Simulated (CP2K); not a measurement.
# YSb (Fm-3m) in CP2K: notebook

One crystal, YSb, is run at these levels: PBEsol; tasks: atomic charges.

Everything below comes from runs of CP2K 2026.2. Logs are shortened: lines on timing, memory, paths and dates and some standing lists are left out, and cuts for length are marked.

## (1) The structure

The structure is cubic, space group Fm-3m (No. 225). The conventional cell has a = 6.190 Å, b = 6.190 Å, c = 6.190 Å, α = 90.00°, β = 90.00°, γ = 90.00°. Around Sb (site symmetry m-3m) lie 6 Y at 3.09 to 3.10 Å. Y (site symmetry m-3m) has 6 Sb at 3.09 to 3.10 Å as nearest neighbours.

## (2) Atomic charges, PBEsol

Input file ysb_charges.inp:

```
&GLOBAL
  PROJECT ysb_charges
  RUN_TYPE ENERGY_FORCE
  PRINT_LEVEL LOW
&END GLOBAL
&FORCE_EVAL
  METHOD QS
  STRESS_TENSOR ANALYTICAL
  &DFT
    BASIS_SET_FILE_NAME BASIS_MOLOPT_UCL
    POTENTIAL_FILE_NAME GTH_POTENTIALS
    &MGRID
      CUTOFF 450
      REL_CUTOFF 60
      NGRIDS 4
    &END MGRID
    &QS
      METHOD GPW
      EPS_DEFAULT 1.0E-10
    &END QS
    &KPOINTS
      SCHEME MONKHORST-PACK 8 8 8
      GAMMA_CENTERED T
      SYMMETRY T
      SYMMETRY_BACKEND SPGLIB
    &END KPOINTS
    &SCF
      SCF_GUESS ATOMIC
      EPS_SCF 1.0E-6
      MAX_SCF 100
      ADDED_MOS 13
      CHOLESKY OFF
      EPS_EIGVAL 1.0E-7
      &DIAGONALIZATION ON
        ALGORITHM STANDARD
      &END DIAGONALIZATION
      &MIXING ON
        METHOD BROYDEN_MIXING
        ALPHA 0.4
        BETA 1.5
        NBUFFER 8
      &END MIXING
      &SMEAR ON
        METHOD FERMI_DIRAC
        ELECTRONIC_TEMPERATURE [K] 580.226
      &END SMEAR
    &END SCF
    &XC
      &XC_FUNCTIONAL
        &GGA_X_PBE_SOL
        &END GGA_X_PBE_SOL
        &GGA_C_PBE_SOL
        &END GGA_C_PBE_SOL
      &END XC_FUNCTIONAL
    &END XC
    &PRINT
      &KPOINTS ON
      &END KPOINTS
      &MULLIKEN ON
      &END MULLIKEN
      &MO ON
        ENERGIES T
        OCCUPATION_NUMBERS T
        &EACH
          QS_SCF 0
        &END EACH
        ADD_LAST NUMERIC
      &END MO
      &LOWDIN ON
      &END LOWDIN
      &HIRSHFELD ON
        SHAPE_FUNCTION GAUSSIAN
      &END HIRSHFELD
      &VORONOI ON
        VORONOI_RADII VDW
      &END VORONOI
    &END PRINT
  &END DFT
  &SUBSYS
    &CELL
      ABC 4.3769909755 4.3769909756 4.3769909756
      ALPHA_BETA_GAMMA 59.9999999998 59.9999999998 60.0000000000
      PERIODIC XYZ
    &END CELL
    &COORD
      Sb  0.0000000000 0.0000000000 0.0000000000
      Y   4.3769909756 2.5270569180 1.7868990832
    &END COORD
    &KIND Sb
      BASIS_SET TZVP-MOLOPT-SR-GTH-q5
      POTENTIAL GTH-PBE-q5
    &END KIND
    &KIND Y
      BASIS_SET TZVP-MOLOPT-SR-GTH-q11
      POTENTIAL GTH-PBE-q11
    &END KIND
    &PRINT
      &ATOMIC_COORDINATES ON
      &END ATOMIC_COORDINATES
      &CELL ON
      &END CELL
    &END PRINT
  &END SUBSYS
  &PRINT
    &FORCES ON
    &END FORCES
    &STRESS_TENSOR ON
    &END STRESS_TENSOR
  &END PRINT
&END FORCE_EVAL
```

Potentials or basis: GTH_POTENTIALS Sb GTH-PBE-q5, Y GTH-PBE-q11; TZVP-MOLOPT-SR-GTH basis.

Started as:

```sh
> OMP_NUM_THREADS=1 cp2k.psmp -i ysb_charges.inp -o ysb_charges.out
```

ysb_charges.out:

```text

 CP2K| version string:                                       CP2K version 2026.2
 CP2K| Input file name                                           ysb_charges.inp

 GLOBAL| Force Environment number                                              1
 GLOBAL| Basis set file name                                    BASIS_MOLOPT_UCL
 GLOBAL| Potential file name                                      GTH_POTENTIALS
 GLOBAL| MM Potential file name                                     MM_POTENTIAL
 GLOBAL| Coordinate file name                                      __STD_INPUT__
 GLOBAL| Method name                                                        CP2K
 GLOBAL| Project name                                                ysb_charges
 GLOBAL| Run type                                                   ENERGY_FORCE
 GLOBAL| FFT library                                                       FFTW3
[... 8 lines left out ...]
 GLOBAL| CPU model name                                                  UNKNOWN

 CELL| Volume [angstrom^3]:                                            59.294165
 CELL| Vector a [angstrom]:       4.377     0.000     0.000   |a| =     4.376991
 CELL| Vector b [angstrom]:       2.188     3.791     0.000   |b| =     4.376991
 CELL| Vector c [angstrom]:       2.188     1.264     3.574   |c| =     4.376991
 CELL| Angle (b,c), alpha [degree]:                                    60.000000
 CELL| Angle (a,c), beta  [degree]:                                    60.000000
 CELL| Angle (a,b), gamma [degree]:                                    60.000000
 CELL| Numerically orthorhombic:                                              NO
 CELL| Periodicity                                                           XYZ

 CELL_REF| Volume [angstrom^3]:                                        59.294165
 CELL_REF| Vector a [angstrom     4.377     0.000     0.000   |a| =     4.376991
 CELL_REF| Vector b [angstrom     2.188     3.791     0.000   |b| =     4.376991
 CELL_REF| Vector c [angstrom     2.188     1.264     3.574   |c| =     4.376991
 CELL_REF| Angle (b,c), alpha [degree]:                                60.000000
 CELL_REF| Angle (a,c), beta  [degree]:                                60.000000
 CELL_REF| Angle (a,b), gamma [degree]:                                60.000000
 CELL_REF| Numerically orthorhombic:                                          NO
[... 11 lines left out ...]

  Total number of            - Atomic kinds:                                   2
                             - Atoms:                                          2
                             - Shell sets:                                     2
                             - Shells:                                        18
                             - Primitive Cartesian functions:                 12
                             - Cartesian basis functions:                     59
                             - Spherical basis functions:                     52

  Maximum angular momentum of- Orbital basis functions:                        3
                             - Local part of the GTH pseudopotential:          2
                             - Non-local part of the GTH pseudopotential:      4

 MODULE QUICKSTEP: ATOMIC COORDINATES IN ANGSTROM

   Atom Kind Element         X             Y             Z       Z(eff)     Mass
      1    1 Sb   51      0.000000      0.000000      0.000000   5.0000 121.7600
      2    2 Y    39      4.376991      2.527057      1.786899  11.0000  88.9059

 SCF PARAMETERS         Density guess:                                    ATOMIC
[... 9 lines left out ...]
                        --------------------------------------------------------
                        level_shift [a.u.]:                             0.000000
                        added MOs                                        13    0
                        --------------------------------------------------------
                        Mixing method:                            BROYDEN_MIXING
[... 11 lines left out ...]
 *******************************************************************************
 BRILLOUIN| K-point scheme                                        Monkhorst-Pack
 BRILLOUIN| K-Point grid                                             8    8    8
 BRILLOUIN| Gamma-centered k-point mesh                                     ON
 BRILLOUIN| K-point symmetry accuracy                               0.100000E-05
 BRILLOUIN| K-Point point group symmetrization                                ON
 BRILLOUIN| Symmetry backend                                             SPGLIB
 BRILLOUIN| Symmetry reduction method                                    SPGLIB
 BRILLOUIN| Wavefunction type                                            COMPLEX
 BRILLOUIN| List of Kpoints [2 Pi/Bohr]                                       29
 BRILLOUIN| Number           Weight            X              Y              Z
 BRILLOUIN|     1           0.01562       -0.37500       -0.37500       -0.37500
 BRILLOUIN|     2           0.04688       -0.37500       -0.37500       -0.25000
 BRILLOUIN|     3           0.04688       -0.37500       -0.37500       -0.12500
 BRILLOUIN|     4           0.01172       -0.37500       -0.37500        0.00000
 BRILLOUIN|     5           0.04688       -0.37500       -0.37500        0.12500
 BRILLOUIN|     6           0.02344       -0.37500       -0.37500        0.25000
[... 21 lines left out ...]
 BRILLOUIN|    28           0.00781        0.00000        0.00000        0.50000
 BRILLOUIN|    29           0.00586        0.00000        0.50000        0.50000
 *******************************************************************************

 Extrapolation method: initial_guess

 Number of electrons:                                                         16
 Number of occupied orbitals:                                                  8
 Number of molecular orbitals:                                                21

 Number of orbital functions:                                                 52
 Number of independent orbital functions:                                     52

 SCF WAVEFUNCTION OPTIMIZATION

  Step     Update method      Time    Convergence         Total energy    Change
  ------------------------------------------------------------------------------
     1 NoMix/Diag. 0.40E+00    3.4     2.39596245       -44.0844314464 -4.41E+01
     2 Broy./Diag. 0.40E+00    3.5     0.03339396       -44.1421609124 -5.77E-02
     3 Broy./Diag. 0.40E+00    3.5     0.09642901       -43.9556426796  1.87E-01
     4 Broy./Diag. 0.40E+00    3.5     0.00646397       -43.8468037333  1.09E-01
     5 Broy./Diag. 0.40E+00    3.5     0.00353061       -43.8647653893 -1.80E-02
     6 Broy./Diag. 0.40E+00    3.5     0.00082374       -43.8632159053  1.55E-03
     7 Broy./Diag. 0.40E+00    3.5     0.00024035       -43.8621787646  1.04E-03
     8 Broy./Diag. 0.40E+00    3.5     0.00017497       -43.8606257973  1.55E-03
     9 Broy./Diag. 0.40E+00    3.5     0.00001482       -43.8601490954  4.77E-04
    10 Broy./Diag. 0.40E+00    3.5     0.00003476       -43.8600618493  8.72E-05
    11 Broy./Diag. 0.40E+00    3.5     0.00000245       -43.8600473882  1.45E-05
    12 Broy./Diag. 0.40E+00    3.5     0.00000534       -43.8600498278 -2.44E-06
    13 Broy./Diag. 0.40E+00    3.5     0.00000040       -43.8600510427 -1.21E-06

  *** SCF run converged in    13 steps ***

  Electronic density on regular grids:        -16.0000000000        0.0000000000
  Core density on regular grids:               15.9999999974       -0.0000000026
  Total charge density on r-space grids:       -0.0000000026
  Total charge density g-space grids:          -0.0000000026

  Overlap energy of the core charge distribution:               0.00000000000065
  Self energy of the core charge distribution:                -83.81310557378043
  Core Hamiltonian energy:                                     18.25667776048040
  Hartree energy:                                              28.12794729827666
  Exchange-correlation energy:                                 -6.43145982800123
  Electronic entropic energy:                                  -0.00011069974116
  Fermi energy:                                                 0.24560250503722

  Total energy:                                               -43.86005104274728
  Total energy (extrapolated to T->0):                        -43.85999569287669

 MO| EIGENVALUES AND OCCUPATION NUMBERS FOR K POINT 1
 MO|
 MO|  Index      Eigenvalue [a.u.]        Eigenvalue [eV]             Occupation
 MO|      1              -1.347433             -36.665517               2.000000
 MO|      2              -0.596715             -16.237436               2.000000
 MO|      3              -0.593569             -16.151841               2.000000
 MO|      4              -0.593569             -16.151840               2.000000
 MO|      5              -0.070436              -1.916651               2.000000
 MO|      6               0.110911               3.018048               2.000000
[... 13 lines left out ...]
 MO|     20               0.723936              19.699295               0.000000
 MO|     21               0.910928              24.787608               0.000000
 MO| Sum:                                                              16.000000
 MO| E(Fermi):            0.245603 a.u.          6.683184 eV
[... 328 lines left out ...]
 MO|      1              -1.347392             -36.664388               2.000000
 MO|      2              -0.596299             -16.226116               2.000000
 MO|      3              -0.594565             -16.178938               2.000000
 MO|      4              -0.593838             -16.159157               2.000000
 MO|      5              -0.067665              -1.841257               2.000000
 MO|      6               0.121201               3.298061               2.000000
[... 13 lines left out ...]
 MO|     20               0.819420              22.297543               0.000000
 MO|     21               0.824966              22.448470               0.000000
 MO| Sum:                                                              16.000000
 MO| E(Fermi):            0.245603 a.u.          6.683184 eV

 [... the levels of further k-points ...]

 !-----------------------------------------------------------------------------!
                     Mulliken Population Analysis

 #  Atom  Element  Kind  Atomic population                           Net charge
       1     Sb       1          4.358560                              0.641440
       2     Y        2         11.641440                             -0.641440
 # Total charge                             16.000000                 -0.000000

 !-----------------------------------------------------------------------------!

 !-----------------------------------------------------------------------------!
                           Hirshfeld Charges

  #Atom  Element  Kind  Ref Charge     Population                    Net charge
      1       Sb     1       5.000          4.062                         0.938
      2       Y      2      11.000         11.938                        -0.938

  Total Charge                                                           -0.000
 !-----------------------------------------------------------------------------!

 VORONOI| Collecting electron density from MPI ranks and sending to library...
 VORONOI| Voronoi integration finished.

 LOWDIN POPULATION ANALYSIS

 #  Atom  Element  Kind  Atomic population                           Net charge
       1     Sb       1          4.681904                              0.318096
       2     Y        2         11.318096                             -0.318096
 # Total charge                             16.000000                 -0.000000

 ENERGY| Total FORCE_EVAL ( QS ) energy [hartree]            -43.860051548324002

 FORCES| Atomic forces [hartree/bohr]
 FORCES|   Atom     x               y               z               |f|
 FORCES|      1  6.80889329E-12 -1.03076073E-12  6.97259025E-12   9.80002603E-12
 FORCES|      2 -1.42970737E-09  2.56627013E-10 -1.52508198E-09   2.10613287E-09
 FORCES| Sum    -1.42289848E-09  2.55596252E-10 -1.51810939E-09
 FORCES| Total atomic force                                       2.09633625E-09

 STRESS| Analytical stress tensor [bar]
 STRESS|                        x                   y                   z
 STRESS|      x       -9.37646960545E+03   3.75271023028E-02   2.53228309441E-02
 STRESS|      y        3.75271023028E-02  -9.37648914573E+03   3.42072502522E-03
 STRESS|      z        2.53228309441E-02   3.42072502522E-03  -9.37656433132E+03
 STRESS| 1/3 Trace                                            -9.37650769416E+03
 STRESS| Determinant                                          -8.24372209815E+11

 STRESS| Eigenvectors and eigenvalues of the analytical stress tensor [bar]
 STRESS|                        1                   2                   3
 STRESS| Eigenvalues  -9.37657116258E+03  -9.37651521975E+03  -9.37643670016E+03
 STRESS|      x          -0.270051262362     -0.542387336526      0.795542766212
 STRESS|      y           0.083556427722      0.809922463326      0.580554843909
 STRESS|      z           0.959213552387     -0.223252280113      0.173400635355
```

Wall time 56 s (1 thread of Arm Neoverse V2, shared host); peak memory 0.36 GiB.

Results:

- Free energy: -1193.4927 eV
- Pressure: -0.9 GPa
- Band gap on the k mesh: none (metal or under the smearing width)
- Mulliken charges: Sb +0.64; Y -0.64 e
- Hirshfeld charges: Sb +0.94; Y -0.94 e
- Voronoi charges: Sb -0.14; Y +0.14 e

Caveat: Hirshfeld charges from Gaussian shapes aren't those from atomic densities; Mulliken charges move with the basis; the potentials were made for another functional, which shifts forces and pressure; the basis of atomic orbitals isn't converged, which shifts pressures, moduli and gaps. The run has no spin-orbit coupling, so splittings on Sb are missing.

[end of part 1 of 2]
